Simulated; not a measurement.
# NbRu under changes of volume

One of the cells (15.210 Å³/atom); the others are scaled copies at fixed shape and fractional positions:

```
Ru Nb
1.0
     3.00000    0.00000    0.00000
     0.00000    3.00000    0.00000
     0.00000    0.00000    3.38000
Ru Nb
1 1
Direct
  0.50000 0.50000 0.50000
  0.00000 0.00000 0.00000
```

- Program: an electronic-structure code
- Functional: LDA
- Potentials or basis: built-in PAW
- Cutoff: 420 eV (not typed: the program's choice for these potentials)
- k mesh: 9 × 9 × 8
- Occupations: fermi-dirac, width 0.05 eV
- Spin: no spin polarisation

| volume (Å³/atom) | energy over the lowest point (meV/atom) | pressure (GPa) |
| --- | --- | --- |
| 14.297 | 47.17 | 18.2 |
| 14.602 | 19.53 | 11.3 |
| 14.906 | ? | ? |
| 15.210 | 0.00 | -0.4 |
| 15.514 | 5.78 | -5.4 |
| 15.818 | 20.56 | -10.0 |
| 16.123 | 43.48 | -14.0 |

Q: What does the run at 14.906 Å³/atom give?

A: Energy over the lowest point 4.21 meV/atom; pressure 5.2 GPa.

Worked out: A Birch-Murnaghan fit of order 3 (a polynomial in V^(-2/3)) to the other rows has its minimum at 15.18 Å³/atom with B0 = V·E''(V) = 265 GPa and B' = 4.2 at fixed shape and positions, which overstates the stiffness. It gives 4.24 meV/atom at 14.906 Å³/atom, against the run's 4.21, and -dE/dV = 5.0 GPa, against 5.2.

Energies are extrapolated to zero smearing.

Caveats: the PAW data sets come from PBE, with cores solved anew for the run's functional, which leaves a small shift of forces and pressure.

Run times: 7 timed runs behind this (LDA single point; inputs of 2 atoms) took 1.2 to 2 s of wall time each (median 1.5 s), on 2 threads of Intel Xeon at 2.7 GHz. Launch command: `dft run input.yaml --threads 2 --pin off --max-ram 5632MiB --backend cpu --events-out ev --progress --plain --runs-dir out`. The hosts were shared, and the program was a development build.
